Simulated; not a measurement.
CoS: relaxation of cell and atoms

Computed with DFT, PBE, PAW with the program's default frozen-core files, scalar-relativistic.

Command: `dft run input.yaml --threads 1 --pin off --max-ram 6144MiB --backend cpu --events-out ev --progress --plain --runs-dir out` The run took 49 s on 1 thread of Arm Neoverse V2, with other jobs on the host.

```yaml
crystal:
  lattice:
    - [3.3428865566, 0.0, 0.0]
    - [-1.6714432783, 2.89502468, 0.0]
    - [0.0, 0.0, 5.0979762411]
  atoms:
    - { symbol: Co, position: [0.0, 0.0, 0.0], spin: 2.0 }
    - { symbol: Co, position: [0.0, 0.0, 0.5], spin: 2.0 }
    - { symbol: S, position: [0.3333333333, 0.6666666667, 0.25] }
    - { symbol: S, position: [0.6666666667, 0.3333333333, 0.75] }
magnetization:
  spin_polarized: true
kpoints:
  mp_grid: { grid: [11, 11, 7] }
scf:
  occupations: { method: fermi_dirac, width: 0.05 }
hamiltonian:
  xc: pbe
  pseudopotentials: { kind: paw }
output:
  forces: true
  stress: true
  efg: { contact_densities: true }
  write_density: true
  write_potential: true
  elf: true
  volumetric_format: npy
relax:
  f_tol: 0.005
  max_steps: 80
  cell: {}
```

The run is spin-polarised from parallel moments and ends with 0.00 μB in the cell; other orders may lie lower.

The geometry is COD entry 1011037, unchecked; take it as a test cell. It is an old determination, and later ones may differ. The listed cell was then made from it by scaling, straining or moving an atom.

The cutoff is 420 eV; energies and pressures of the walk include the program's estimate of the Pulay term.

Each frame lists the cell vectors (Å), then Cartesian positions (Å); symmetry keeps all forces zero. Free energies count from the first step, -12057.5428 eV.

The walk took 4 evaluations in all; steps that aren't listed are left out.

Step 1: E = 0.0 meV, P = 1.65 GPa

```
cell 3.3429 0.0000 0.0000 -1.6714 2.8950 0.0000 0.0000 0.0000 5.0980
Co    0.0000    0.0000    0.0000
Co    0.0000    0.0000    2.5490
S     0.0000    1.9300    1.2745
S     1.6714    0.9650    3.8235
```

Step 2: E = -2.0 meV, P = 0.83 GPa

```
cell 3.3455 0.0000 0.0000 -1.6728 2.8973 0.0000 0.0000 0.0000 5.1145
Co    0.0000    0.0000    0.0000
Co    0.0000    0.0000    2.5572
S     0.0000    1.9315    1.2786
S     1.6728    0.9658    3.8359
```

Question: How does the relaxation end?

Answer: It converges, with a = 3.349 Å, b = 3.349 Å, c = 5.129 Å, α = 90.00°, β = 90.00°, γ = 120.00° (conventional cell, space group P6_3/mmc). The last solve (on a basis chosen afresh for the final cell, so its energy is not quite comparable) gives E = -2.8 meV, P = 0.02 GPa:
```
cell 3.3491 0.0000 0.0000 -1.6745 2.9004 0.0000 0.0000 0.0000 5.1288
Co    0.0000    0.0000    0.0000
Co    0.0000    0.0000    2.5644
S     0.0000    1.9336    1.2822
S     1.6745    0.9668    3.8466
```
